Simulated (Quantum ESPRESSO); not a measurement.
# Ge4W3 in Quantum ESPRESSO: work function with PBE

Aim: the work function of Ge4W3 with PBE.

Everything below comes from runs of Quantum ESPRESSO 7.5. Logs are shortened: lines on timing, memory, paths and dates and some standing lists are left out, and cuts for length are marked.

## 1. The slab as given

The cell holds a slab with vacuum, 7 atoms: a = 3.320 Å, b = 3.320 Å, c = 23.192 Å, α = 90.00°, β = 90.00°, γ = 90.00°.

## 2. Work function, PBE

Contents of pw.in:

```
&CONTROL
  calculation = 'scf'
  prefix = 'pwscf'
  outdir = './tmp'
  pseudo_dir = './pseudo'
  tprnfor = .true.
  disk_io = 'low'
/
&SYSTEM
  ibrav = 0
  celldm(1) = 8
  nat = 7
  ntyp = 2
  ecutwfc = 78
  nbnd = 63
  occupations = 'smearing'
  smearing = 'fd'
  degauss = 0.00367493
/
&ELECTRONS
  conv_thr = 7d-09
  electron_maxstep = 150
  mixing_beta = 0.3
  mixing_mode = 'local-TF'
/
ATOMIC_SPECIES
W    183.8400 W.upf
Ge    72.6300 Ge.upf
CELL_PARAMETERS alat
  0.7842363417197   0.0000000000000   0.0000000000000
  0.0000000000000   0.7842363417197   0.0000000000000
  0.0000000000000   0.0000000000000   5.4783160352901
ATOMIC_POSITIONS crystal
W      0.5000000000    0.5000000000    0.3233873750
Ge     0.0000000000    0.0000000000    0.3822700241
Ge     0.5000000000    0.5000000000    0.4411173508
W      0.0000000000    0.0000000000    0.5000000000
Ge     0.5000000000    0.5000000000    0.5588826492
Ge     0.0000000000    0.0000000000    0.6177299759
W      0.5000000000    0.5000000000    0.6766126250
K_POINTS automatic
8 8 1 0 0 0
```

Contents of pp_density.in:

```
&INPUTPP
  prefix = 'pwscf'
  outdir = './tmp'
  filplot = 'density.dat'
  plot_num = 0
/
&PLOT
  nfile = 1
  filepp(1) = 'density.dat'
  iflag = 3
  output_format = 6
  fileout = 'density.cube'
/
```

Contents of pp_potential.in:

```
&INPUTPP
  prefix = 'pwscf'
  outdir = './tmp'
  filplot = 'potential.dat'
  plot_num = 11
/
&PLOT
  nfile = 1
  filepp(1) = 'potential.dat'
  iflag = 3
  output_format = 6
  fileout = 'potential.cube'
/
```

Contents of pp_elf.in:

```
&INPUTPP
  prefix = 'pwscf'
  outdir = './tmp'
  filplot = 'elf.dat'
  plot_num = 8
/
&PLOT
  nfile = 1
  filepp(1) = 'elf.dat'
  iflag = 3
  output_format = 6
  fileout = 'elf.cube'
/
```

Potentials or basis: PseudoDojo 0.4.1 SR PBE standard.

On the command line:

```
$ OMP_NUM_THREADS=1 pw.x -in pw.in > pw.out
$ OMP_NUM_THREADS=1 pp.x -in pp_density.in > pp_density.out
$ OMP_NUM_THREADS=1 pp.x -in pp_potential.in > pp_potential.out
$ OMP_NUM_THREADS=1 pp.x -in pp_elf.in > pp_elf.out
```

pw.out:

```text
This program is part of the open-source Quantum ESPRESSO suite
     for quantum simulation of materials; please cite
[... 9 lines left out ...]
     --------------------
     sticks:   dense  smooth     PW     G-vecs:    dense   smooth      PW
     Sum         973     973    293               160627   160627   25409

     Using Slab Decomposition

     bravais-lattice index     =            0
     lattice parameter (alat)  =       8.0000  a.u.
     unit-cell volume          =    1725.0869 (a.u.)^3
     number of atoms/cell      =            7
     number of atomic types    =            2
     number of electrons       =        98.00
     number of Kohn-Sham states=           63
     kinetic-energy cutoff     =      78.0000  Ry
     charge density cutoff     =     312.0000  Ry
     scf convergence threshold =      7.0E-09
     mixing beta               =       0.3000
     number of iterations used =            8  local-TF  mixing
     Exchange-correlation= PBE
                           (   1   4   3   4   0   0   0)

     celldm(1)=   8.000000  celldm(2)=   0.000000  celldm(3)=   0.000000
     celldm(4)=   0.000000  celldm(5)=   0.000000  celldm(6)=   0.000000

     crystal axes: (cart. coord. in units of alat)
               a(1) = (   0.784236   0.000000   0.000000 )
               a(2) = (   0.000000   0.784236   0.000000 )
               a(3) = (   0.000000   0.000000   5.478316 )

     reciprocal axes: (cart. coord. in units 2 pi/alat)
               b(1) = (  1.275126  0.000000  0.000000 )
               b(2) = (  0.000000  1.275126  0.000000 )
               b(3) = (  0.000000  0.000000  0.182538 )

     PseudoPot. # 1 for W  read from file:
     W.upf
     Pseudo is Norm-conserving + core correction, Zval = 14.0
     Generated using ONCVPSP code by D. R. Hamann
     Using radial grid of 1396 points,  8 beta functions with:
                l(1) =   0
                l(2) =   0
                l(3) =   1
                l(4) =   1
                l(5) =   2
                l(6) =   2
                l(7) =   3
                l(8) =   3

     PseudoPot. # 2 for Ge read from file:
     Ge.upf
     Pseudo is Norm-conserving + core correction, Zval = 14.0
     Generated using ONCVPSP code by D. R. Hamann
     Using radial grid of 1560 points,  6 beta functions with:
                l(1) =   0
                l(2) =   0
                l(3) =   1
                l(4) =   1
                l(5) =   2
                l(6) =   2

     atomic species   valence    mass     pseudopotential
     W                14.00   183.84000     W ( 1.00)
     Ge               14.00    72.63000     Ge( 1.00)

     16 Sym. Ops., with inversion, found

   Cartesian axes

     site n.     atom                  positions (alat units)
         1        W      tau(   1) = (   0.3921182   0.3921182   1.7716182  )
         2        Ge     tau(   2) = (   0.0000000   0.0000000   2.0941960  )
         3        Ge     tau(   3) = (   0.3921182   0.3921182   2.4165803  )
         4        W      tau(   4) = (   0.0000000   0.0000000   2.7391580  )
         5        Ge     tau(   5) = (   0.3921182   0.3921182   3.0617358  )
         6        Ge     tau(   6) = (   0.0000000   0.0000000   3.3841200  )
         7        W      tau(   7) = (   0.3921182   0.3921182   3.7066978  )

     number of k points=    15  Fermi-Dirac smearing, width (Ry)=  0.0037
                       cart. coord. in units 2pi/alat
        k(    1) = (   0.0000000   0.0000000   0.0000000), wk =   0.0312500
        k(    2) = (   0.0000000   0.1593907   0.0000000), wk =   0.1250000
        k(    3) = (   0.0000000   0.3187815   0.0000000), wk =   0.1250000
        k(    4) = (   0.0000000   0.4781722   0.0000000), wk =   0.1250000
        k(    5) = (   0.0000000  -0.6375629   0.0000000), wk =   0.0625000
        k(    6) = (   0.1593907   0.1593907   0.0000000), wk =   0.1250000
        k(    7) = (   0.1593907   0.3187815   0.0000000), wk =   0.2500000
        k(    8) = (   0.1593907   0.4781722   0.0000000), wk =   0.2500000
        k(    9) = (   0.1593907  -0.6375629   0.0000000), wk =   0.1250000
        k(   10) = (   0.3187815   0.3187815   0.0000000), wk =   0.1250000
        k(   11) = (   0.3187815   0.4781722   0.0000000), wk =   0.2500000
        k(   12) = (   0.3187815  -0.6375629   0.0000000), wk =   0.1250000
        k(   13) = (   0.4781722   0.4781722   0.0000000), wk =   0.1250000
        k(   14) = (   0.4781722  -0.6375629   0.0000000), wk =   0.1250000
        k(   15) = (  -0.6375629  -0.6375629   0.0000000), wk =   0.0312500

     Dense  grid:   160627 G-vectors     FFT dimensions: (  36,  36, 250)

     Initial potential from superposition of free atoms

     starting charge      97.9952, renormalised to      98.0000

     negative rho (up, down):  3.737E-05 0.000E+00
     Starting wfcs are   66 randomized atomic wfcs

     Self-consistent Calculation

     iteration #  1     ecut=    78.00 Ry     beta= 0.30
     Davidson diagonalization with overlap
     ethr =  1.00E-02,  avg # of iterations =  3.9

     total energy              =   -1169.26334036 Ry
     estimated scf accuracy    <       1.65764628 Ry

     iteration #  2     ecut=    78.00 Ry     beta= 0.30
     Davidson diagonalization with overlap
     ethr =  1.69E-03,  avg # of iterations =  1.1
[... 122 lines left out ...]
     total energy              =   -1169.20835121 Ry
     estimated scf accuracy    <          9.1E-09 Ry

     iteration # 18     ecut=    78.00 Ry     beta= 0.30
     Davidson diagonalization with overlap
     ethr =  9.29E-12,  avg # of iterations =  3.9

     End of self-consistent calculation

          k = 0.0000 0.0000 0.0000 ( 20051 PWs)   bands (ev):

   -68.7857 -68.7857 -68.6529 -33.0554 -33.0553 -32.8475 -32.8475 -32.8468
   -32.8202 -32.8202 -32.8202 -32.8202 -19.3174 -19.2927 -19.2846 -19.2793
   -19.2726 -19.2709 -19.2709 -19.2376 -19.2376 -19.2152 -19.0068 -19.0065
   -18.9777 -18.9772 -18.9542 -18.9542 -18.9540 -18.9540 -18.9516 -18.9462
    -8.1117  -7.0847  -4.1890  -1.8147   0.0981   2.5498   3.2812   3.2812
     3.3875   3.4032   3.4984   3.8683   4.1093   4.1093   4.4575   5.0233
     5.4990   5.4990   6.2299   6.9117   6.9122   7.0142   7.0142   7.4650
     7.5967   9.4419   9.4419   9.4893  10.1015  10.4492  10.7230
[... 25 lines left out ...]
   -68.7822 -68.7822 -68.6491 -33.0443 -33.0443 -32.9714 -32.9298 -32.9298
   -32.8364 -32.8327 -32.8110 -32.8110 -19.3112 -19.2923 -19.2914 -19.2876
   -19.2830 -19.2612 -19.2531 -19.2527 -19.2461 -19.2002 -18.9925 -18.9917
   -18.9846 -18.9812 -18.9688 -18.9673 -18.9421 -18.9418 -18.9394 -18.9347
    -6.1363  -5.3671  -3.3457  -2.6756  -1.0894   0.7623   1.2556   2.1147
     2.7285   3.3904   3.5389   3.7964   4.3484   4.6681   4.6998   4.7474
     5.4080   5.9907   5.9997   6.2250   6.5175   7.2446   7.7432   8.1573
     8.5772   9.5623   9.6016   9.8052  10.0654  10.5069  11.0201

          k = 0.0000-0.6376 0.0000 ( 20046 PWs)   bands (ev):

   -68.7816 -68.7816 -68.6484 -33.0424 -33.0423 -32.9923 -32.9484 -32.9484
   -32.8344 -32.8302 -32.8094 -32.8094 -19.3099 -19.2964 -19.2947 -19.2897
   -19.2836 -19.2571 -19.2563 -19.2494 -19.2456 -19.1960 -18.9898 -18.9888
   -18.9854 -18.9812 -18.9716 -18.9697 -18.9406 -18.9405 -18.9371 -18.9328
    -4.8757  -4.5673  -4.2080  -4.0074  -0.1472  -0.1276   1.1888   2.2944
     2.8790   3.1003   3.2165   3.6778   4.4772   4.6217   4.6358   4.6681
     5.5587   5.8998   6.0476   6.3778   6.6769   7.7352   8.4111   8.5734
     9.1134   9.2431   9.3213   9.5392  10.1967  10.3802  11.1712

          k = 0.1594 0.1594 0.0000 ( 20077 PWs)   bands (ev):
[... 23 lines left out ...]
   -68.7816 -68.7816 -68.6484 -33.0426 -33.0426 -32.9688 -32.9278 -32.9278
   -32.8571 -32.8307 -32.8295 -32.8294 -19.3081 -19.2976 -19.2885 -19.2866
   -19.2798 -19.2568 -19.2523 -19.2491 -19.2453 -19.1993 -18.9922 -18.9900
   -18.9875 -18.9864 -18.9654 -18.9636 -18.9463 -18.9450 -18.9380 -18.9339
    -5.9499  -5.1775  -3.2675  -2.5083  -0.8365   0.8895   1.1566   2.3626
     2.5811   3.0057   3.5988   3.7536   3.9632   4.1344   4.3276   4.9483
     5.3500   5.5027   5.5663   6.5594   6.7444   7.4754   7.8597   8.2232
     8.3466   8.3470   9.6277  10.1035  10.2805  10.4199  10.6448

          k = 0.1594-0.6376 0.0000 ( 20060 PWs)   bands (ev):

   -68.7810 -68.7810 -68.6478 -33.0407 -33.0407 -32.9896 -32.9463 -32.9463
   -32.8550 -32.8283 -32.8278 -32.8278 -19.3075 -19.2987 -19.2927 -19.2878
   -19.2805 -19.2577 -19.2497 -19.2490 -19.2423 -19.1953 -18.9931 -18.9902
   -18.9851 -18.9844 -18.9682 -18.9658 -18.9455 -18.9441 -18.9353 -18.9316
    -4.7733  -4.3681  -4.0011  -3.8495  -0.1516   0.0517   1.4520   1.9601
     2.9299   3.0539   3.4142   3.7034   3.7036   3.9524   4.8798   5.1399
     5.4308   5.4344   5.5472   6.6910   6.7899   7.6999   7.7284   8.5866
     8.5877   8.8345   8.9055   9.6027   9.7088  10.5028  10.9684

          k = 0.3188 0.3188 0.0000 ( 20022 PWs)   bands (ev):
[... 12 lines left out ...]
   -68.7801 -68.7801 -68.6469 -33.0385 -33.0385 -32.9625 -32.9229 -32.9229
   -32.9068 -32.8739 -32.8739 -32.8257 -19.3045 -19.2979 -19.2859 -19.2835
   -19.2782 -19.2542 -19.2508 -19.2391 -19.2361 -19.1968 -19.0049 -19.0033
   -18.9771 -18.9769 -18.9615 -18.9599 -18.9535 -18.9517 -18.9365 -18.9325
    -5.4240  -4.6173  -3.0828  -2.0407  -0.2041   0.6412   0.8776   1.8460
     2.3941   2.8865   2.9566   3.4870   3.6659   3.8810   3.9634   4.8436
     5.0373   5.6008   5.6764   6.1618   6.8017   7.2186   7.9749   8.0167
     8.5575   8.6850   9.1411   9.3203  10.4907  10.7657  11.3189

          k = 0.3188-0.6376 0.0000 ( 20094 PWs)   bands (ev):

   -68.7795 -68.7795 -68.6462 -33.0367 -33.0366 -32.9830 -32.9413 -32.9412
   -32.9045 -32.8720 -32.8720 -32.8235 -19.3018 -19.3001 -19.2885 -19.2828
   -19.2778 -19.2566 -19.2508 -19.2335 -19.2333 -19.1933 -19.0076 -19.0061
   -18.9739 -18.9736 -18.9642 -18.9624 -18.9531 -18.9513 -18.9341 -18.9304
    -4.5120  -3.8035  -3.3894  -3.3863  -0.2359   0.4266   1.0998   2.0558
     2.7113   2.7319   2.9131   3.0889   3.5368   3.6101   4.0286   5.0013
     5.0865   5.8747   5.9727   6.1673   7.1435   7.4061   7.8782   7.9177
     8.3363   8.5653   9.0522   9.1049   9.8038  10.6363  12.0794

          k = 0.4782 0.4782 0.0000 ( 20146 PWs)   bands (ev):

   -68.7787 -68.7787 -68.6453 -33.0343 -33.0343 -32.9569 -32.9553 -32.9185
   -32.9185 -32.9175 -32.9175 -32.8208 -19.3022 -19.2935 -19.2846 -19.2806
   -19.2794 -19.2539 -19.2525 -19.2277 -19.2238 -19.1929 -19.0161 -19.0152
   -18.9671 -18.9671 -18.9600 -18.9591 -18.9587 -18.9579 -18.9346 -18.9305
    -4.6927  -3.7168  -2.9567  -1.6344  -0.2380   0.1102   0.4212   1.3168
     1.6747   2.7717   2.7973   3.3107   3.5012   3.5446   3.6968   5.2115
     5.6061   5.9547   6.0180   6.0261   7.0056   7.3851   7.5504   8.2982
     8.4468   8.8037   9.1233   9.7506   9.8508  10.4633  11.1060

          k = 0.4782-0.6376 0.0000 ( 20116 PWs)   bands (ev):

   -68.7781 -68.7781 -68.6447 -33.0326 -33.0326 -32.9764 -32.9535 -32.9362
   -32.9362 -32.9160 -32.9160 -32.8188 -19.2968 -19.2957 -19.2860 -19.2807
   -19.2772 -19.2548 -19.2527 -19.2227 -19.2194 -19.1905 -19.0205 -19.0199
   -18.9632 -18.9631 -18.9621 -18.9613 -18.9589 -18.9579 -18.9334 -18.9293
    -4.2290  -3.0030  -2.6968  -2.3861  -0.2601   0.0450   0.2598   0.7839
     1.9899   2.1196   2.8432   3.2153   3.3281   3.4551   3.7685   5.3268
     5.9216   6.0210   6.4252   6.5412   7.1685   7.3728   7.9339   8.1520
     8.3123   9.0607   9.4216   9.4333   9.6741   9.7414  11.0893

          k =-0.6376-0.6376 0.0000 ( 20144 PWs)   bands (ev):

   -68.7775 -68.7775 -68.6440 -33.0309 -33.0309 -32.9737 -32.9737 -32.9341
   -32.9341 -32.9341 -32.9341 -32.8168 -19.2925 -19.2917 -19.2859 -19.2859
   -19.2745 -19.2539 -19.2539 -19.2179 -19.2143 -19.1888 -19.0257 -19.0253
   -18.9615 -18.9615 -18.9612 -18.9612 -18.9584 -18.9584 -18.9329 -18.9287
    -4.1053  -2.4776  -2.1854  -1.3024  -0.6103  -0.6103  -0.2037  -0.2037
     1.6626   1.8042   3.0752   3.0841   3.0841   3.7682   3.7682   5.2860
     6.6673   6.6673   6.8005   6.8005   7.1629   7.3782   7.9522   8.2335
     8.2335   9.0106   9.0566  10.0109  10.0719  10.2233  10.2233

     the Fermi energy is     5.4333 ev

!    total energy              =   -1169.20835121 Ry
     estimated scf accuracy    <          1.5E-09 Ry
     smearing contrib. (-TS)   =      -0.00475688 Ry
     internal energy E=F+TS    =   -1169.20359433 Ry

     The total energy is F=E-TS. E is the sum of the following terms:
     one-electron contribution =   -8026.89233061 Ry
     hartree contribution      =    4042.43915410 Ry
     xc contribution           =    -273.92245543 Ry
     ewald contribution        =    3089.17203761 Ry

     convergence has been achieved in  18 iterations

     Forces acting on atoms (cartesian axes, Ry/au):

     atom    1 type  1   force =     0.00000000    0.00000000    0.06253582
     atom    2 type  2   force =     0.00000000    0.00000000   -0.07492460
     atom    3 type  2   force =     0.00000000    0.00000000   -0.00821650
     atom    4 type  1   force =     0.00000000    0.00000000    0.00000000
     atom    5 type  2   force =     0.00000000    0.00000000    0.00821650
     atom    6 type  2   force =     0.00000000    0.00000000    0.07492460
     atom    7 type  1   force =     0.00000000    0.00000000   -0.06253582

     Total force =     0.138506     Total SCF correction =     0.000157

=------------------------------------------------------------------------------=
   JOB DONE.
=------------------------------------------------------------------------------=
```

Run time: 9.9 min. Hardware: 1 thread of Intel Xeon at 2.70GHz, shared host; peak memory 0.57 GiB.

Results:

```
Free energy                     : -15907.8900 eV
Largest force                   : 1.926 eV/Å
Band gap on the k mesh          : none (metal or under the smearing width)
Work function of the upper face : 4.50 eV
Work function of the lower face : 4.50 eV
```

Forces in eV/Å, atoms in the order of the input:
```
W    0.000  0.000  1.608
Ge   0.000  0.000 -1.926
Ge   0.000  0.000 -0.211
W    0.000  0.000  0.000
Ge   0.000  0.000  0.211
Ge   0.000  0.000  1.926
W    0.000  0.000 -1.608
```

Caveat: the cell's inner coordinates are idealised or old, which leaves forces on the atoms.
